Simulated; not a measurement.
TaS2:

```
CELL_PARAMETERS angstrom
1.66881 0.96349 6.32841
-1.66881 0.96349 6.32841
0.00000 -1.92698 6.32841
ATOMIC_POSITIONS crystal
Ta 0.16675 0.16675 0.16675
S 0.41845 0.41845 0.41845
S 0.58181 0.58181 0.58181
```

Measurements of this composition are mostly on another form, of space group No. 194.

```yaml
Program: an electronic-structure code
Task: single point
Functional: PBE
Potentials_or_basis: all-electron LAPW, scalar-relativistic
Cutoff: 268 eV (chosen from the basis error)
Basis_error_allowed: 0.001 eV/atom
k_mesh: 9 × 9 × 9
Occupations: fermi-dirac, width 0.05 eV
Spin: no spin polarisation
```

On this cell: pressure 1.5 GPa; largest force 0.189 eV/Å; band gap on the k mesh none (metal or under the smearing width).

The same run follows on a disturbed copy (atoms moved at random, drawn with an rms of 0.05 Å):

```
Ta S
1.0
     1.66881    0.96349    6.32841
    -1.66881    0.96349    6.32841
     0.00000   -1.92698    6.32841
Ta S
1 2
Direct
  0.16365 0.16694 0.16935
  0.43277 0.41370 0.41052
  0.57900 0.56938 0.59627
```

Task: What changes?

Result: The energy (extrapolated to zero smearing) moves by +5.8 meV/atom; pressure 2.2 GPa; largest force 0.517 eV/Å; band gap on the k mesh none (metal or under the smearing width).

Forces on the atoms (eV/Å):
```
Ta   0.424 -0.036  0.102
S   -0.275 -0.188 -0.395
S   -0.149  0.224  0.293
```

Stress tensor (GPa, compression positive):
```
1.34 0.41 0.50
0.41 1.42 1.62
0.50 1.62 3.78
```

Time and hardware: of two timed runs behind this (PBE single point; inputs of 3 atoms), the shorter took 57 s of wall time and the longer 3.7 min, on 2 threads of Intel Xeon at 2.7 GHz. Launch command: `dft run input.yaml --threads 2 --pin off --max-ram 6144MiB --backend cpu --events-out ev --progress --plain --runs-dir out`. The hosts were shared with other jobs. The program was a development build.
